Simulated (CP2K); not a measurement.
**CaC2: band structure with PBEsol**

Crystal: CaC2.

```
CELL_PARAMETERS angstrom
4.21148 0.00000 0.00000
0.65784 4.15978 0.00000
-2.43466 -2.07989 2.73551
ATOMIC_POSITIONS crystal
Ca 0.00000 0.00000 0.00000
C 0.40211 0.40211 0.00000
C 0.59789 0.59789 0.00000
```

The cell comes from a database or a generator and needn't be the stable form of this composition.

```json
{
 "Program": "CP2K 2026.2",
 "Task": "band structure",
 "Functional": "PBEsol",
 "Potentials or basis": "POTENTIAL_UZH Ca GTH-PBE-q10, C GTH-PBE-q4; TZVP-MOLOPT-PBE-GTH basis",
 "Density cutoff": "6123 eV",
 "k mesh": "10 × 10 × 10",
 "Occupations": "fermi-dirac, width 0.0259 eV",
 "Spin": "no spin polarisation",
 "SCF solver": "diagonalisation with k points",
 "Quickstep method": "GPW",
 "EPS_DEFAULT": "1.0E-10",
 "EPS_SCF": "1.0E-6",
 "MAX_SCF": "100",
 "SCF_GUESS": "ATOMIC",
 "k points reduced by the point group": "yes",
 "Mesh centred on Gamma": "yes",
 "CHOLESKY": "OFF",
 "EPS_EIGVAL": "1.0E-7",
 "MIXING METHOD": "BROYDEN_MIXING",
 "MIXING ALPHA": "0.4",
 "NBUFFER": "8",
 "NGRIDS": "4",
 "Basis sets": "Ca TZVP-MOLOPT-PBE-GTH-q10, C TZVP-MOLOPT-PBE-GTH-q4",
 "Potentials": "Ca GTH-PBE-q10 of POTENTIAL_UZH, C GTH-PBE-q4 of POTENTIAL_UZH",
 "ADDED_MOS": "[12]",
 "Points a segment of the path (NPOINTS)": "6",
 "Bands added on the path": "4",
 "REL_CUTOFF (Ry)": "60 Ry",
 "MIXING BETA (1/bohr)": "1.5 1/bohr",
 "CUTOFF of the grids": "450 Ry"
}
```

```
Pressure                : -0.3 GPa
Largest force           : 1.001 eV/Å
Band gap on the k mesh  : 1.21 eV, indirect (least direct gap 2.29 eV)
Band gap along the path : 1.21 eV, indirect (least direct gap 2.29 eV)
Mulliken charges        : Ca +0.91; C -0.46 e
Hirshfeld charges       : Ca +0.34; C -0.17 e
```

Forces in eV/Å, atoms in the order of the input:
```
Ca   0.000  0.000  0.000
C   -0.761 -0.650  0.000
C    0.761  0.650  0.000
```

Stress tensor (GPa, compression positive):
```
 0.42  1.40  0.00
 1.40 -0.02  0.00
 0.00  0.00 -1.22
```

Levels at the corners of the path, in eV from the valence-band top:
```csv
point,band 6,band 7,band 8,band 9,band 10,band 11,band 12,band 13
Γ,-2.78,-2.19,-0.99,-0.99,3.22,3.22,4.54,5.25
X,-3.01,-2.80,-1.62,-1.09,1.21,5.91,6.67,7.48
Y,-3.68,-2.56,-2.19,-0.65,2.87,6.17,6.36,6.84
S,-4.11,-2.79,-1.83,-0.41,5.14,5.54,6.30,7.03
Γ,-2.78,-2.19,-0.99,-0.99,3.22,3.22,4.54,5.25
Z,-4.54,-1.63,-1.63,0.00,3.45,5.83,6.51,6.86
S1,-4.11,-2.79,-1.83,-0.41,5.14,5.54,6.30,7.03
N,-4.29,-2.38,-1.85,-0.87,4.93,5.99,6.27,6.47
P,-3.46,-2.38,-2.38,-0.41,3.31,3.31,6.96,7.44
Y1,-3.68,-2.56,-2.19,-0.65,2.87,6.17,6.36,6.84
Z,-4.54,-1.63,-1.63,0.00,3.45,5.83,6.51,6.86
X,-3.01,-2.80,-1.62,-1.09,1.21,5.91,6.67,7.48
P,-3.46,-2.38,-2.38,-0.41,3.31,3.31,6.96,7.44
```

Run time: 39 s on 1 thread of AMD EPYC 9R45 96-Core Processor (Zen 5), with other jobs on the host, peak memory 0.38 GiB.

Caveat: Mulliken charges move with the basis; the potentials were made for another functional, which shifts forces and pressure; the basis of atomic orbitals isn't converged, which shifts pressures, moduli and gaps. Expect the measured gap to be larger: semilocal functionals such as PBEsol lack the derivative discontinuity.
